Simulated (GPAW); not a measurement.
HgF2:

```
Hg F
1.0
     0.00000    2.77000    2.77000
     2.77000    0.00000    2.77000
     2.77000    2.77000    0.00000
Hg F
1 2
Direct
  0.00000 0.00000 0.00000
  0.75000 0.75000 0.75000
  0.25000 0.25000 0.25000
```

Base run:

```yaml
Program: GPAW 26.7.0
Functional: PBEsol
Potentials_or_basis: PAW data sets generated in the run's folder for this functional
Cutoff: 800 eV
Basis: pw
k_mesh: 8 × 8 × 8
Occupations: fermi-dirac, width 0.05 eV
Spin: spin-orbit coupling, no magnetisation
```

Its results: band gap on the k mesh 0.49 eV, direct; pressure -1.0 GPa.

Problem. The run is repeated on the same cell with these changes: spin from spin-orbit coupling, no magnetisation to no spin polarisation. What comes out?

Solution. Band gap on the k mesh 0.95 eV, direct; pressure -1.0 GPa.

Spin-orbit coupling splits the band edges, which narrows the gap.

Caveats: spin-orbit coupling was added after a scalar SCF, so levels and gaps hold it while energy, forces, pressure and moments don't (some runs); this program's spin-orbit splittings come out too wide for heavy elements (some runs); spin-orbit coupling is left out, which moves the levels of the heavy elements (some runs).

Of two timed runs behind this (PBEsol band structure; inputs of 3 atoms), the shorter needed 2.5 min of wall time and the longer 2.6 min, on one thread of AMD EPYC 7R43 (Zen 3). The hosts were shared with other jobs.
